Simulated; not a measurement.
## Straining AlP

Theory: DFT PBE, scalar-relativistic, plane waves, PAW. (420 eV cutoff, 12×12×4 k-mesh, Gaussian smearing of 0.02 eV, no spin polarisation)

Reference structure (relaxed):

```yaml
crystal:
  lattice:
    - [3.88762, 0.00000, 0.00000]
    - [-1.94381, 3.36678, 0.00000]
    - [0.00000, 0.00000, 6.38084]
  atoms:
    - { symbol: Al, position: [0.33333, 0.66667, 0.00005] }
    - { symbol: Al, position: [0.66667, 0.33333, 0.50005] }
    - { symbol: P, position: [0.33333, 0.66667, 0.37495] }
    - { symbol: P, position: [0.66667, 0.33333, 0.87495] }
```

Deformation: biaxial strain in the a-b plane, with the length and tilt of c and the atoms relaxed, all within the symmetry that the strain leaves. Energies are extrapolated to zero smearing. Gaps are Kohn–Sham gaps over the whole zone.

| strain (%) | ΔE (meV/atom) | a (Å) | b (Å) | c (Å) | gap (eV) |
| --- | --- | --- | --- | --- | --- |
| -4.5 | 52.5 | 3.713 | 3.713 | 6.533 | 1.60 |
| -3.0 | 22.9 | 3.771 | 3.771 | 6.481 | 1.80 |
| -1.5 | 5.6 | 3.829 | 3.829 | 6.430 | 1.96 |
| +0.0 | 0.0 | 3.888 | 3.888 | 6.381 | 1.96 |
| +1.5 | 5.3 | 3.946 | 3.946 | 6.336 | 1.87 |
| +3.0 | 20.6 | 4.004 | 4.004 | 6.294 | 1.68 |
| +4.5 | 45.1 | 4.063 | 4.063 | 6.254 | 1.35 |

Q: What stiffness (1/V) d²E/dε² at zero strain does a cubic fit over all points give?

A: A cubic fit gives (1/V) d²E/dε² = 370 GPa at zero strain (twice the biaxial modulus).

Q: How does the free axis c answer a small strain?

A: Between the innermost points its strain is -0.49 times the applied one.

Q: How fast does the gap move with strain on either side?

A: 5 meV per percent on the compressed side and -60 meV per percent on the stretched side; it is indirect at -1.5 %, indirect at zero and indirect at +1.5 %.

This wurtzite form isn't the usual stable structure of the compound.

Time and hardware: 14 of the runs behind this (inputs of 4 atoms) needed 4.2 to 41 s of wall time each (median 12 s), on one thread of Arm Neoverse V1 or Intel Xeon Platinum 8259CL (Skylake/Cascade Lake). For example: PBE single point, 4.2 s; PBE cell relaxation (6 runs), 25 to 41 s each. Launch command: `dft run input.yaml --threads 1 --pin off --max-ram 2560MiB --backend cpu --events-out ev --progress --plain --runs-dir out`. This isn't a like-for-like benchmark. The hosts were shared, and the program was a development build.
